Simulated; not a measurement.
# AlP (F-43m): a series of runs

One crystal, AlP, is run at these levels: LDA, PBE; tasks: band structure, single point, equation of state.

Program: an electronic-structure code. These are calculated values, not measurements. Logs are shortened: lines on timing, memory, paths and dates and some standing lists are left out, and cuts for length are marked.

**Experimental background.**

A printed reference work, data compilation reports, for a bulk crystal of AlP at 4.2 K: band gap 2.505 eV (indirect).

The results are compared with them further down.

## Step 1: The crystal as given

The structure is cubic, space group F-43m (No. 216). The conventional cell has a = 5.451 Å, b = 5.451 Å, c = 5.451 Å, α = 90.00°, β = 90.00°, γ = 90.00°. P (site symmetry -43m) is surrounded by 4 Al at 2.36 Å. Al (site symmetry -43m) is surrounded by 4 P at 2.36 Å.

## Step 2: Band structure, LDA

File input.yaml:

```yaml
crystal:
  lattice:
    - [0.0, 2.7255, 2.7255]
    - [2.7255, 0.0, 2.7255]
    - [2.7255, 2.7255, 0.0]
  atoms:
    - { symbol: P, position: [0.75, 0.75, 0.75] }
    - { symbol: Al, position: [0.0, 0.0, 0.0] }
hamiltonian:
  xc: lda
  pseudopotentials: { kind: paw }
kpoints:
  mp_grid: { grid: [8, 8, 8] }
  band_path:
    path:
      - [[0.0, 0.0, 0.0], [0.5, 0.0, 0.5], [0.5, 0.25, 0.75], [0.375, 0.375, 0.75], [0.0, 0.0, 0.0], [0.5, 0.5, 0.5], [0.625, 0.25, 0.625], [0.5, 0.25, 0.75], [0.5, 0.5, 0.5], [0.375, 0.375, 0.75]]
      - [[0.625, 0.25, 0.625], [0.5, 0.0, 0.5]]
    npoints: 14
scf:
  occupations: { method: fermi_dirac, width: 0.05 }
  n_extra_bands: 6
output:
  forces: true
  stress: true
  eigenvalues: true
  fatbands: true
```

Potentials or basis: built-in PAW.

Launch:

```sh
dft run input.yaml --threads 2 --pin off --max-ram 5632MiB --backend cpu --events-out ev --progress --plain --runs-dir out
```

The program printed:

```text
Warning: RAYON_NUM_THREADS=2 ignored (pool sized by the plan → 2); use --threads N
scf.n_extra_bands = 6 over 4 filled bands (N_el = 8.0): the run solves 10 bands
Engine: dft, x86_64-unknown-linux-gnu
Pseudopotentials: kind: paw
Pseudopotential: P, paw, valence charge 5, recommended cutoff 420 eV (normal), P.paw
Pseudopotential: Al, paw, valence charge 3, recommended cutoff 420 eV (normal), Al.paw
Functional definition: SPW92
  exchange = slater_x
  correlation = pw_c
Crystal: 2 atoms, lattice volume = 40.492 Å³
Basis set: ecut = 420 eV, 749 PW (Γ)
Bands: 10, of which v1, the nominal top of the filled ones, is band 4 counted from 1 (3 counted from 0)
Symmetry: 24 space group operations
Space group: F-43m (ITA 216), of the structure as read, at distance tolerance 3.4e-5 Å
k-points: 29 of 512 (time reversal used)
Non-local potential: P, projectors of the file, l = 0: 2, l = 1: 2, l = 2: 2
Non-local potential: Al, projectors of the file, l = 0: 2, l = 1: 2, l = 2: 1
PAW form: soft (Blöchl's): semilocal exchange-correlation on the pseudo side does not see the compensation charge
PAW frozen core: P, regenerated for the run's functional, and the local potential with it (the file was generated under x = pbe(κ = 0.804, μ = 0.2195149727645171), c = pbe(β = 0.06672455060314922))
PAW frozen core: Al, regenerated for the run's functional, and the local potential with it (the file was generated under x = pbe(κ = 0.804, μ = 0.2195149727645171), c = pbe(β = 0.06672455060314922))
PAW one-centre angular grid: P, 110 points (default); XC on 64 Gauss nodes
PAW one-centre angular grid: Al, 110 points (default); XC on 64 Gauss nodes
Initial density: superposition of atomic densities (neutral atoms: chi_scale 0, normalization atom), corrected by the library's trained network
Initial wavefunctions: pseudopotential atomic-orbital guess
Functional: x = slater, c = lda
SCF iter   1: F=—  HF=-1240.042747 eV  |F-HF|=—  |Δ(HF+E_count)|=         —  Δρ=4.30e-3  dr2=7.46e-3  ethr=1.77e-3  ⟨swp⟩=6.3  Hψ=2466  notcnv=0  defer=4
preconditioner: auto → none  [insulator: Δε(μ)=1.400 eV  Ē_g=11.412 eV  σ=0.050 eV  W_gap=1.00  n_scr=8 (ndim 8)  ℏωp=16.5 eV  f_vac=0.000  D(μ)=0.00/eV (n_scr^D=0)  ε∞_Penn≈3.1]
SCF iter   2: F=—  HF=-1240.040568 eV  |F-HF|=—  |Δ(HF+E_count)|=   2.18e-3  Δρ=1.92e-3  dr2=9.15e-4  ethr=9.32e-5  ⟨swp⟩=2.3  Hψ=626  notcnv=0  defer=20
SCF iter   3: F=—  HF=-1240.040374 eV  |F-HF|=—  |Δ(HF+E_count)|=   1.94e-4  Δρ=4.65e-4  dr2=7.45e-5  ethr=1.14e-5  ⟨swp⟩=1.7  Hψ=296  notcnv=0  defer=20
SCF iter   4: F=—  HF=-1240.040365 eV  |F-HF|=—  |Δ(HF+E_count)|=   9.08e-6  Δρ=3.34e-5  dr2=4.11e-7  ethr=9.31e-7  ⟨swp⟩=2.0  Hψ=329  notcnv=0  defer=20
iter 5 did not close the SCF: its close was put off for the readings that it lacked (scf_convergence_deferred on its scf_iter line)
SCF iter   5: F=-1240.040365 eV  HF=-1240.040365 eV  |F-HF|=2.14e-8  |Δ(HF+E_count)|=   9.73e-8  Δρ=8.93e-6  dr2=3.44e-8  ethr=5.14e-9  ⟨swp⟩=2.1  Hψ=361  notcnv=0  defer=20
SCF iter   6: F=-1240.040365 eV  HF=-1240.040365 eV  |F-HF|=9.30e-11  |Δ(HF+E_count)|=   1.40e-8  Δρ=1.15e-6  dr2=3.55e-10  ethr=4.30e-10  ⟨swp⟩=7.4  Hψ=1778  notcnv=0
SCF 1 converged in 6 iterations: F = -1240.040365 eV  dr2 = 3.55e-10
NSCF: frozen V_eff on 142 k-points
SCF converged after 6 iterations
Free energy (F): -1240.040365 eV
Harris-Foulkes:  -1240.040365 eV  (|F-HF|=9.30e-11)
Internal energy: -1240.040365 eV  (E = F + TS)
E sigma→0 (E₀):  -1240.040365 eV
Entropy (-TS):   -0.000000 eV (-0.000 meV/atom)
Fermi energy:    5.642102 eV
--- Per-component energies (eV) ---
  E_band       = 3.529563
  E_kinetic    = 94.216947
  E_local      = -83.752384  (includes V_loc(G=0)·N_el)
  E_nonlocal   = 46.651160
  E_hartree    = 24.694115
  E_xc         = -100.786921
  E_vxc        = -90.507215  (∫ρ·V_xc dr)
  E_paw        = -983.562435  (= ΣΔE_a)
  E_vpaw       = -12.467223  (= ΣTr[D̂ρ^β])
  E_aug_tail   = -0.000001  (compensation charges beyond the density's cutoff)
  E_ewald      = -237.673915
  E_core_change = 0.173068  (= ΣΔE_core)
  E_smearing   = -0.000000  (= −TS)
  E_closure    = 0.000000  (closes the sum)
  Σ components = -1240.040365   (vs F -1240.040365, Δ=0.00e0)
--- Forces (eV/Å), atoms counted from 1 ---
  atom   1  P      0.00000000     0.00000000     0.00000000
  atom   2  Al    -0.00000000     0.00000000     0.00000000
  max |Σ_I F_I| component: 1.85e-17 eV/Å
--- Stress (GPa, compression-positive) ---
       -0.830805       0.000000      -0.000000
       -0.000000      -0.830805       0.000000
        0.000000       0.000000      -0.830805
  P = ⅓ Tr σ = -0.8308 GPa (-8.308 kbar)
--- Band table (eV; the first three rows and the last of 29) ---
  k-point 0: bands = ["-6.6233", "4.9135", "4.9135", "4.9135", "8.0616", "9.3956", "9.3956", "9.3956", "13.6838", "13.6838"]
  k-point 1: bands = ["-6.4492", "3.6645", "4.7633", "4.7633", "8.4977", "9.6795", "9.6795", "9.9022", "13.1815", "13.1815"]
  k-point 2: bands = ["-5.9585", "1.6955", "4.4666", "4.4666", "8.1132", "9.9826", "9.9826", "11.7205", "13.1511", "13.1511"]
  k-point 28: bands = ["-4.1923", "-0.0563", "1.6863", "2.0492", "9.1313", "10.7762", "10.9241", "11.1825", "16.0322", "16.7601"]
```

It took 0.81 s on 2 threads of AMD EPYC 9R45 (Zen 5), shared host; peak memory 0.34 GiB.

What came out:

```
Free energy             : -1240.0404 eV
Pressure                : -0.8 GPa
Band gap on the k mesh  : 1.44 eV, indirect (least direct gap 3.15 eV)
Band gap along the path : 1.44 eV, indirect (least direct gap 3.15 eV)
```

Levels at the corners of the path, in eV from the valence-band top:
```tsv
point	band 2	band 3	band 4	band 5	band 6	band 7
Γ	0.00	0.00	0.00	3.15	4.48	4.48
X	-5.37	-2.12	-2.12	1.44	2.33	10.92
W	-4.97	-3.23	-2.86	4.22	5.86	6.01
K	-5.08	-3.48	-1.75	2.30	5.01	8.37
Γ	0.00	0.00	0.00	3.15	4.48	4.48
L	-5.60	-0.77	-0.77	2.68	4.73	4.73
U	-5.08	-3.48	-1.75	2.30	5.01	8.37
W	-4.97	-3.23	-2.86	4.22	5.86	6.01
L	-5.60	-0.77	-0.77	2.68	4.73	4.73
K	-5.08	-3.48	-1.75	2.30	5.01	8.37
U	-5.08	-3.48	-1.75	2.30	5.01	8.37
X	-5.37	-2.12	-2.12	1.44	2.33	10.92
```

Caveat: the PAW data sets come from PBE, with cores solved anew for the run's functional, which leaves a small shift of forces and pressure.

## Step 3: Band structure, PBE

Changes to input.yaml since step 2:

```diff
@@ -9,3 +9,3 @@
 hamiltonian:
-  xc: lda
+  xc: pbe
   pseudopotentials: { kind: paw }
@@ -25,2 +25,6 @@
   eigenvalues: true
-  fatbands: true
+  fatbands: false
+  write_density: true
+  write_potential: true
+  elf: true
+  volumetric_format: npy
```

Potentials or basis: built-in PAW.

Launch:

```sh
dft run input.yaml --threads 2 --pin off --max-ram 5632MiB --backend cpu --events-out ev --progress --plain --runs-dir out
```

It took 0.65 s on 2 threads of AMD EPYC 9R45 (Zen 5), shared host; peak memory 0.37 GiB.

It converged, with:

| Quantity | Value |
| --- | --- |
| Free energy | -1294.4326 eV |
| Pressure | 2.7 GPa |
| Band gap on the k mesh | 1.57 eV, indirect (least direct gap 3.35 eV) |
| Band gap along the path | 1.57 eV, indirect (least direct gap 3.35 eV) |

Levels at the corners of the path, in eV from the valence-band top:
```
point  band 1  band 2  band 3  band 4  band 5  band 6  band 7  band 8  band 9
    Γ  -11.53    0.00    0.00    0.00    3.35    4.57    4.57    4.57    8.80
    X   -9.17   -5.32   -2.11   -2.11    1.57    2.47   11.11   11.11   12.02
    W   -9.12   -4.93   -3.19   -2.82    4.32    5.96    6.14    6.40   11.31
    K   -9.20   -5.03   -3.43   -1.74    2.43    5.12    8.47    8.75    9.40
    Γ  -11.53    0.00    0.00    0.00    3.35    4.57    4.57    4.57    8.80
    L   -9.84   -5.54   -0.76   -0.76    2.84    4.82    4.82    8.29   11.47
    U   -9.20   -5.03   -3.43   -1.74    2.43    5.12    8.47    8.75    9.40
    W   -9.12   -4.93   -3.19   -2.82    4.32    5.96    6.14    6.40   11.31
    L   -9.84   -5.54   -0.76   -0.76    2.84    4.82    4.82    8.29   11.47
    K   -9.20   -5.03   -3.43   -1.74    2.43    5.12    8.47    8.75    9.40
    U   -9.20   -5.03   -3.43   -1.74    2.43    5.12    8.47    8.75    9.40
    X   -9.17   -5.32   -2.11   -2.11    1.57    2.47   11.11   11.11   12.02
```

## Step 4: Single point, LDA, 19.03 Å³/atom (volume scaled by 0.94)

File input.yaml:

```yaml
crystal:
  lattice:
    - [0.0, 2.6698619393, 2.6698619393]
    - [2.6698619393, 0.0, 2.6698619393]
    - [2.6698619393, 2.6698619393, 0.0]
  atoms:
    - { symbol: P, position: [0.75, 0.75, 0.75] }
    - { symbol: Al, position: [0.0, 0.0, 0.0] }
hamiltonian:
  xc: lda
  pseudopotentials: { kind: paw }
kpoints:
  mp_grid: { grid: [8, 8, 8] }
scf:
  occupations: { method: fermi_dirac, width: 0.05 }
output:
  forces: true
  stress: true
  eigenvalues: true
```

Launch:

```sh
dft run input.yaml --threads 2 --pin off --max-ram 5632MiB --backend cpu --events-out ev --progress --plain --runs-dir out
```

Run time: 0.27 s. Hardware: 2 threads of AMD EPYC 9R45 (Zen 5), shared host; peak memory 0.33 GiB.

Results (log left out):

```yaml
Free_energy: -1240.0091 eV
Pressure: 5.3 GPa
Band_gap_on_the_k_mesh: 1.31 eV, indirect (least direct gap 3.57 eV)
```

Caveat: the PAW data sets come from PBE, with cores solved anew for the run's functional, which leaves a small shift of forces and pressure.

## Step 5: Single point, LDA, 19.44 Å³/atom (volume scaled by 0.96)

Changes to input.yaml since step 4:

```diff
@@ -2,5 +2,5 @@
   lattice:
-    - [0.0, 2.6698619393, 2.6698619393]
-    - [2.6698619393, 0.0, 2.6698619393]
-    - [2.6698619393, 2.6698619393, 0.0]
+    - [0.0, 2.6886644034, 2.6886644034]
+    - [2.6886644034, 0.0, 2.6886644034]
+    - [2.6886644034, 2.6886644034, 0.0]
   atoms:
@@ -19 +19,5 @@
   eigenvalues: true
+  write_density: true
+  write_potential: true
+  elf: true
+  volumetric_format: npy
```

Launch:

```sh
dft run input.yaml --threads 2 --pin off --max-ram 5632MiB --backend cpu --events-out ev --progress --plain --runs-dir out
```

Wall time 0.37 s (2 threads of AMD EPYC 9R45 (Zen 5), shared host); peak memory 0.35 GiB.

It converged, with:

```yaml
Free_energy: -1240.0300 eV
Pressure: 3.0 GPa
Band_gap_on_the_k_mesh: 1.36 eV, indirect (least direct gap 3.50 eV)
```

Caveat: the PAW data sets come from PBE, with cores solved anew for the run's functional, which leaves a small shift of forces and pressure.

## Step 6: Single point, LDA, 19.84 Å³/atom (volume scaled by 0.98)

File input.yaml:

```yaml
crystal:
  lattice:
    - [0.0, 2.7072075025, 2.7072075025]
    - [2.7072075025, 0.0, 2.7072075025]
    - [2.7072075025, 2.7072075025, 0.0]
  atoms:
    - { symbol: P, position: [0.75, 0.75, 0.75] }
    - { symbol: Al, position: [0.0, 0.0, 0.0] }
hamiltonian:
  xc: lda
  pseudopotentials: { kind: paw }
kpoints:
  mp_grid: { grid: [8, 8, 8] }
scf:
  occupations: { method: fermi_dirac, width: 0.05 }
output:
  forces: true
  stress: true
  eigenvalues: true
```

Potentials or basis: built-in PAW.

Launch:

```sh
dft run input.yaml --threads 2 --pin off --max-ram 5632MiB --backend cpu --events-out ev --progress --plain --runs-dir out
```

Run time: 0.3 s. Hardware: 2 threads of AMD EPYC 9R45 (Zen 5), shared host; peak memory 0.33 GiB.

Results (log left out):

```
Free energy            : -1240.0400 eV
Pressure               : 1.0 GPa
Band gap on the k mesh : 1.40 eV, indirect (least direct gap 3.32 eV)
```

Caveat: the PAW data sets come from PBE, with cores solved anew for the run's functional, which leaves a small shift of forces and pressure.

## Step 7: Single point, LDA, 20.25 Å³/atom

Changes to input.yaml since step 6:

```diff
@@ -2,5 +2,5 @@
   lattice:
-    - [0.0, 2.7072075025, 2.7072075025]
-    - [2.7072075025, 0.0, 2.7072075025]
-    - [2.7072075025, 2.7072075025, 0.0]
+    - [0.0, 2.7255, 2.7255]
+    - [2.7255, 0.0, 2.7255]
+    - [2.7255, 2.7255, 0.0]
   atoms:
```

Launch:

```sh
dft run input.yaml --threads 2 --pin off --max-ram 5632MiB --backend cpu --events-out ev --progress --plain --runs-dir out
```

Wall time 0.3 s (2 threads of AMD EPYC 9R45 (Zen 5), shared host); peak memory 0.33 GiB.

The run converged. Its results:

| Quantity | Value |
| --- | --- |
| Free energy | -1240.0404 eV |
| Pressure | -0.8 GPa |
| Band gap on the k mesh | 1.44 eV, indirect (least direct gap 3.15 eV) |

Caveat: the PAW data sets come from PBE, with cores solved anew for the run's functional, which leaves a small shift of forces and pressure.

## Step 8: Single point, LDA, 20.65 Å³/atom (volume scaled by 1.02)

Changes to input.yaml since step 7:

```diff
@@ -2,5 +2,5 @@
   lattice:
-    - [0.0, 2.7255, 2.7255]
-    - [2.7255, 0.0, 2.7255]
-    - [2.7255, 2.7255, 0.0]
+    - [0.0, 2.7435501949, 2.7435501949]
+    - [2.7435501949, 0.0, 2.7435501949]
+    - [2.7435501949, 2.7435501949, 0.0]
   atoms:
```

Launch:

```sh
dft run input.yaml --threads 2 --pin off --max-ram 5632MiB --backend cpu --events-out ev --progress --plain --runs-dir out
```

It took 0.32 s on 2 threads of AMD EPYC 9R45 (Zen 5), shared host; peak memory 0.34 GiB.

It converged, with:

| Quantity | Value |
| --- | --- |
| Free energy | -1240.0319 eV |
| Pressure | -2.5 GPa |
| Band gap on the k mesh | 1.47 eV, indirect (least direct gap 2.98 eV) |

Caveat: the PAW data sets come from PBE, with cores solved anew for the run's functional, which leaves a small shift of forces and pressure.

## Step 9: Single point, LDA, 21.06 Å³/atom (volume scaled by 1.04)

Changes to input.yaml since step 8:

```diff
@@ -2,5 +2,5 @@
   lattice:
-    - [0.0, 2.7435501949, 2.7435501949]
-    - [2.7435501949, 0.0, 2.7435501949]
-    - [2.7435501949, 2.7435501949, 0.0]
+    - [0.0, 2.7613659551, 2.7613659551]
+    - [2.7613659551, 0.0, 2.7613659551]
+    - [2.7613659551, 2.7613659551, 0.0]
   atoms:
```

Potentials or basis: built-in PAW.

Launch:

```sh
dft run input.yaml --threads 2 --pin off --max-ram 5632MiB --backend cpu --events-out ev --progress --plain --runs-dir out
```

It took 0.29 s on 2 threads of AMD EPYC 9R45 (Zen 5), shared host; peak memory 0.34 GiB.

Results (log left out):

```yaml
Free_energy: -1240.0156 eV
Pressure: -4.0 GPa
Band_gap_on_the_k_mesh: 1.51 eV, indirect (least direct gap 2.82 eV)
```

Caveat: the PAW data sets come from PBE, with cores solved anew for the run's functional, which leaves a small shift of forces and pressure.

## Step 10: Single point, LDA, 21.46 Å³/atom (volume scaled by 1.06)

Changes to input.yaml since step 9:

```diff
@@ -2,5 +2,5 @@
   lattice:
-    - [0.0, 2.7613659551, 2.7613659551]
-    - [2.7613659551, 0.0, 2.7613659551]
-    - [2.7613659551, 2.7613659551, 0.0]
+    - [0.0, 2.7789547475, 2.7789547475]
+    - [2.7789547475, 0.0, 2.7789547475]
+    - [2.7789547475, 2.7789547475, 0.0]
   atoms:
```

Launch:

```sh
dft run input.yaml --threads 2 --pin off --max-ram 5632MiB --backend cpu --events-out ev --progress --plain --runs-dir out
```

Wall time 0.31 s (2 threads of AMD EPYC 9R45 (Zen 5), shared host); peak memory 0.33 GiB.

Results (log left out):

```
Free energy            : -1239.9921 eV
Pressure               : -5.3 GPa
Band gap on the k mesh : 1.54 eV, indirect (least direct gap 2.66 eV)
```

Caveat: the PAW data sets come from PBE, with cores solved anew for the run's functional, which leaves a small shift of forces and pressure.

## Step 11: Equation of state, LDA

No new run: the results of the series are fitted here.

What came out:

```
Equilibrium volume                      : 20.06 Å³/atom
Bulk modulus                            : 90 GPa
Pressure derivative of the bulk modulus : 4.2
```

Energy against volume, from the lowest point:
```
volume (Å³/atom)  energy (meV/atom)
          19.031              15.62
          19.436               5.20
          19.841               0.17
          20.246               0.00
          20.651               4.22
          21.056              12.39
          21.461              24.11
```

## Step 12: Summary

```tsv
task	level	points for each segment of the path	gap on the mesh (eV)	pressure (GPa)
band structure	LDA	14	1.44	-0.8
band structure	PBE	14	1.57	2.7
equation of state	LDA	-	-	-
```

Alike in all rows: potentials or basis built-in PAW; no spin polarisation; cell as given; k mesh 8 × 8 × 8; cutoff (eV) 420; smearing fermi-dirac 0.05 eV.

Caveats: the PAW data sets come from PBE, with cores solved anew for the run's functional, which leaves a small shift of forces and pressure (some runs).

Total energies depend on the potentials used, so only differences within one code and one set of settings carry meaning.

## Step 13: Comparison with measurements

Step 2. Measured gap of AlP: 2.505 eV (indirect; 4.2 K; a printed reference work, data compilation). This calculation gives 1.44 eV (-1.07 eV). The value is that of LDA, without temperature or zero-point motion. Semilocal functionals fall short of measured gaps as a rule.

Step 3. Measured gap of AlP: 2.505 eV (indirect; 4.2 K; a printed reference work, data compilation). This calculation gives 1.57 eV (-0.93 eV). The value is that of PBE, without temperature or zero-point motion. Semilocal functionals fall short of measured gaps as a rule.
